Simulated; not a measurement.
## Structures of ZnO: which is lowest?

Plane-wave DFT with scalar-relativistic PAW potentials, cutoff 420 eV, Γ-centred meshes chosen by cell and gap, Gaussian smearing with energies taken to zero width. Every cell was relaxed (cell and atoms) in a run of its own, within the symmetry of its start. Functional: PBE+D3(BJ).

Relaxed structures (starts from databases or built by putting these elements on another compound's sites):
A. P6_3/mmc, 4 atoms in the computed cell, a = 3.266 Å, c = 6.169 Å; sites (symmetry × multiplicity) Zn -6m2 × 2, O -6m2 × 2; start: database
B. P6_3mc, 4 atoms in the computed cell, a = 3.255 Å, c = 5.256 Å; sites (symmetry × multiplicity) Zn 3m. × 2, O 3m. × 2; start: database
C. Fm-3m, 2 atoms in the computed cell, a = 4.294 Å; sites (symmetry × multiplicity) Zn m-3m × 4, O m-3m × 4; start: built

**Question.** Rank them by energy. Could pressure change the order?

**Answer.**
```tsv
structure	group	E − E(lowest) (meV/atom)	V (Å³/atom)	gap on mesh (eV)
B	P6_3mc	0.0	12.06	0.78
C	Fm-3m	106	9.89	0.86
A	P6_3/mmc	265	14.25	0.70
```

B is lowest, 106 meV/atom under C. C is denser by 2.16 Å³/atom, so pressure favours it: ΔE/ΔV, with ΔE in eV and 1 eV/Å³ = 160.2 GPa, gives about 8 GPa for equal enthalpy if both cells were rigid, a rough figure since the two compress differently. Other structures may lie lower than all of these, and vibrations aren't counted.

Time and hardware: 3 timed runs behind this (PBE+D3(BJ) cell relaxation; inputs of 2 to 4 atoms) needed 3.9 to 8.5 s of wall time each, on 1 to 8 threads of AMD EPYC 9R45 (Zen 5) or Arm Neoverse V1 (where recorded). Launch command of the longest: `dft run input.yaml --threads 8 --pin off --max-ram 20480MiB --backend cpu --events-out ev --progress --plain --runs-dir out`. Some hosts were shared with other jobs. The program was a development build.
